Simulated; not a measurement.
**AlIr: the effect of functional**

The system is AlIr.

```xyz
2
Lattice="3.0340 0.0000 0.0000 0.0000 3.0340 0.0000 0.0000 0.0000 3.0340" Properties=species:S:1:pos:R:3 pbc="T T T"
Ir    1.5170    1.5170    1.5170
Al    0.0000    0.0000    0.0000
```

The cell comes from a database or a generator and needn't be the stable form of this composition.

The cell isn't the ideal one: volume scaled by 1.04.

Alike in all runs:

```yaml
Program: an electronic-structure code
Task: single point
Potentials_or_basis: all-electron LAPW, scalar-relativistic
Cutoff: 239 eV (chosen from the basis error)
Basis_error_allowed: 0.001 eV/atom
k_mesh: 9 × 9 × 9
Occupations: fermi-dirac, width 0.05 eV
Spin: no spin polarisation
```

```csv
functional,pressure (GPa)
LDA,-14.5
PBEsol,-10.0
r2SCAN,?
```

Question: What does the run with functional r2SCAN give?

Answer: Pressure -9.3 GPa.

Time and hardware: 3 timed runs behind this (inputs of 2 atoms) needed 8.7 to 11 s of wall time each, on one thread of Intel Xeon at 2.7 GHz. The hosts were shared, and the program was a development build.
